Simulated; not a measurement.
**¹³⁷Ba fingerprints of the forms of BaReH9**

Method: Kohn–Sham DFT, r2SCAN, plane waves and PAW, scalar-relativistic, 500 eV cutoff. Q(¹³⁷Ba) = 236.0 mb, I = 3/2. The cells come from the Materials Project (computed, not necessarily observed phases), with the atoms as given. Calculated pressures reach 3 GPa in size and forces 0.3 eV/Å in them. Spin–orbit coupling is left out, which moves gradients at and beside heavy atoms (Ba, Re) by some per cent and at some sites by far more.

Question: Rank the structures by their largest ¹³⁷Ba |C_Q|, smallest first.
A. P6_3/mmc, 22 atoms in the cell run; Ba site: 18 H at 2.78–2.90 Å
B. P2_1/m, 22 atoms in the cell run; Ba site: 18 H at 2.67–3.25 Å
C. P3, 33 atoms in the cell run; Ba sites: (1) 18 H at 2.74–3.21 Å. (2) 18 H at 2.76–3.06 Å. (3) 18 H at 2.70–3.23 Å.
D. Cmcm, 22 atoms in the cell run; Ba site: 18 H at 2.68–3.04 Å

Answer: A (16.8 MHz), D (30.4 MHz), B (45.0 MHz), C (96.8 MHz).

Run times: 4 timed runs behind this (inputs of 22 to 33 atoms) took 39 s to 3 min of wall time each, on one thread of various Arm Neoverse and Intel Xeon processors. The hosts were shared, so the times are rough. The program was a development build.
